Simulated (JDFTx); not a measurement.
Crystal: HgF2.

```
Hg F
1.0
     0.00000    2.77000    2.77000
     2.77000    0.00000    2.77000
     2.77000    2.77000    0.00000
Hg F
1 2
Cartesian
  0.0000 0.0000 0.0000
  4.1550 4.1550 4.1550
  1.3850 1.3850 1.3850
```

- Program: JDFTx 1.7.0 (patched build)
- Task: single point
- Functional: PBEsol
- Potentials or basis: PseudoDojo-SR-PBEsol-0.4.1-standard with smoothed tails
- Cutoff: 1143 eV
- Density cutoff: 9143 eV
- k mesh: 8 × 8 × 8
- Occupations: fermi-dirac, width 0.05 eV
- Spin: no spin polarisation

On this cell: pressure -0.4 GPa; largest force zero by symmetry; band gap on the k mesh 0.80 eV, direct.

The same run follows on a disturbed copy (atoms moved at random, drawn with an rms of 0.05 Å):

```
Hg F
1.0
     0.00000    2.77000    2.77000
     2.77000    0.00000    2.77000
     2.77000    2.77000    0.00000
Hg F
1 2
Cartesian
  0.0065 -0.0483 -0.0473
  4.1433 4.1625 4.1658
  1.3875 1.3830 1.4226
```

**Question.** What changes?

**Answer.** The energy moves by +5.5 meV/atom; pressure 0.0 GPa; largest force 0.355 eV/Å; band gap on the k mesh 0.77 eV, direct.

Forces on the atoms (eV/Å):
```
Hg  -0.054  0.206  0.284
F    0.019 -0.112 -0.085
F    0.035 -0.093 -0.199
```

Stress tensor (GPa, compression positive):
```
 0.07 -0.07 -0.06
-0.07 -0.03  0.25
-0.06  0.25 -0.11
```

Caveats: spin-orbit coupling is left out, which moves the levels of the heavy elements.

Time and hardware: of two timed runs behind this (PBEsol single point; inputs of 3 atoms), the shorter took 67 s of wall time and the longer 9.8 min, on one thread of Intel Xeon 6975P-C (Granite Rapids). Launch command: `jdftx -c 1 -i HgF2.in -o HgF2.out`. The hosts were shared with other jobs, which can slow a run.
